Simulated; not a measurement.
Runs of the program on Li2O. Symmetry: Fm-3m, No. 225, cubic system. The conventional cell has a = 4.654 Å, b = 4.654 Å, c = 4.654 Å, α = 90.00°, β = 90.00°, γ = 90.00°. Around O (site symmetry m-3m) lie 8 Li at 2.02 Å. Li (site symmetry -43m) is surrounded by 4 O at 2.02 Å. The cell comes from a database or a generator and needn't be the stable form of this composition.

| task | level | cell | k mesh | cutoff (eV) | smearing | points for each segment of the path | gap on the mesh (eV) | pressure (GPa) |
| --- | --- | --- | --- | --- | --- | --- | --- | --- |
| band structure | PBE0 | as given | 6 × 6 × 6 | 420 | fermi-dirac 0.05 eV | 4 | 7.26 | -4.4 |
| relaxation of cell and atoms | PBE0 | relaxed | 6 × 6 × 6 | 420 | fermi-dirac 0.05 eV | - | (a) | 0.0 |
| Born charges and dielectric tensor | PBE | as given | 8 × 8 × 8 | 420 | fixed | - | 4.95 | - |
| phonons | PBE | as given | 8 × 8 × 8 | 420 | fixed | - | 4.95 | - |

Alike in all rows: potentials or basis built-in PAW; no spin polarisation.

Question: Fill in the values left out.

Answer: (a) 7.39.

Caveats: the PAW data sets come from PBE, with cores solved anew for the run's functional, which leaves a small shift of forces and pressure (some runs); the thresholds are loose for stress (some runs); the plane-wave basis is chosen anew once the cell has moved, so the energies of steps on either side of that aren't comparable (some runs).

A k mesh can miss the band edges.

Time and hardware: 4 timed runs behind this took 1.8 to 50 s of wall time each, on 2 threads of AMD EPYC 7R13 (Zen 3) or Intel Xeon Platinum 8488C (Sapphire Rapids). For example: PBE phonon run, 3.8 s; PBE0 band structure (3 atoms), 50 s; PBE0 cell relaxation (3 atoms), 50 s. This isn't a like-for-like benchmark. The hosts were shared, and the program was a development build.
